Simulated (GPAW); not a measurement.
Crystal: TaS2.

```
Ta S
1.0
     3.35000    0.00000    0.00000
    -1.67500    2.90119    0.00000
     0.00000    0.00000    5.86000
Ta S
1 2
Direct
  0.00000 0.00000 0.00000
  0.66667 0.33333 0.75000
  0.33333 0.66667 0.25000
```

- Program: GPAW 26.7.0
- Task: relaxation of cell and atoms
- Functional: RPBE
- Dispersion: D4
- Potentials or basis: the program's PAW data sets (release 1.2.1) made for this functional
- Cutoff: 600 eV
- Basis: pw
- k mesh: 9 × 9 × 5
- Occupations: fermi-dirac, width 0.05 eV
- Spin: no spin polarisation

At the start: pressure 5.9 GPa; volume 18.98 Å³/atom.

How do energy, volume and symmetry change on relaxing?

Over 13 steps the energy falls by 40.5 meV/atom and the volume is 18.33 Å³/atom (-3.5 %); space group P-3m1 (No. 164, to 0.05 Å).

Step by step:
```
step  energy change (eV)  largest force (eV/Å)  pressure (GPa)  volume (Å³)
   1              0.0000                1.3899            5.93        56.95
   2             -0.0632                0.8490            2.55        57.53
   3             -0.0982                0.1523           -1.50        58.14
   4             -0.1008                0.0911           -1.69        58.04
   5             -0.1102                0.0713           -1.58        57.14
   6             -0.1131                0.0486           -0.83        56.51
   7             -0.1142                0.0222           -0.11        56.13
   8             -0.1149                0.0633            0.20        55.98
   9             -0.1165                0.1276            0.69        55.64
  10             -0.1186                0.1599            1.00        55.20
  11             -0.1206                0.1164            0.80        54.88
  12             -0.1214                0.0409            0.27        54.90
  13             -0.1215                0.0035            0.01        54.98
```

Final structure:
```
CELL_PARAMETERS angstrom
3.32576 0.00000 0.00000
-1.66288 2.88019 0.00000
0.00000 0.00000 5.73962
ATOMIC_POSITIONS crystal
Ta 0.00000 0.00000 0.00000
S 0.66667 0.33333 0.72951
S 0.33333 0.66667 0.27049
```

Caveat: the real-space grid changes only in steps as the cell moves.

Timing: the RPBE+D4 cell relaxation behind this (3 atoms in its input) took 18 min on one thread of Arm Neoverse V1. The host was shared with other jobs, which can slow a run.
